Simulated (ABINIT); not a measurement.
TaC:

```xyz
2
Lattice="0.0000 2.2230 2.2230 2.2230 0.0000 2.2230 2.2230 2.2230 0.0000" Properties=species:S:1:pos:R:3 pbc="T T T"
Ta    0.0000    0.0000    0.0000
C     2.2230    2.2230    2.2230
```

Base run:

| Property | Result |
| --- | --- |
| Program | ABINIT 10.8.3 (patched build) |
| Functional | r2SCAN |
| Potentials or basis | PseudoDojo NC SR PBE v0.4.1 standard |
| Cutoff | 1333 eV |
| k mesh | 10 × 10 × 10 |
| Occupations | fermi-dirac, width 0.05 eV |
| Spin | no spin polarisation |

Its results: band gap on the k mesh none (metal or under the smearing width); pressure 2.8 GPa.

Question: The run is repeated on the same cell with these changes: potentials or basis from PseudoDojo NC SR PBE v0.4.1 standard to JTH PAW PBE v2.0; cutoff from 1333 eV to 626 eV. What comes out?

Answer: Band gap on the k mesh none (metal or under the smearing width); pressure 4.9 GPa.

Caveats: spin-orbit coupling is left out, which moves the levels of the heavy elements; a meta-GGA on potentials with a model core is unreliable (some runs); the potentials were made for another functional, which shifts forces and pressure (some runs); the PAW data sets were made with another functional, which shifts forces and pressure a little (some runs).

Cost: of two timed runs behind this (r2SCAN band structure; inputs of 2 atoms), the shorter took 47 s of wall time and the longer 4.8 min, on 4 MPI ranks of Arm Neoverse V1. Launch command: `mpirun --bind-to none -np 4 abinit run.abi > log 2>&1`. The hosts were shared, so the times are rough.
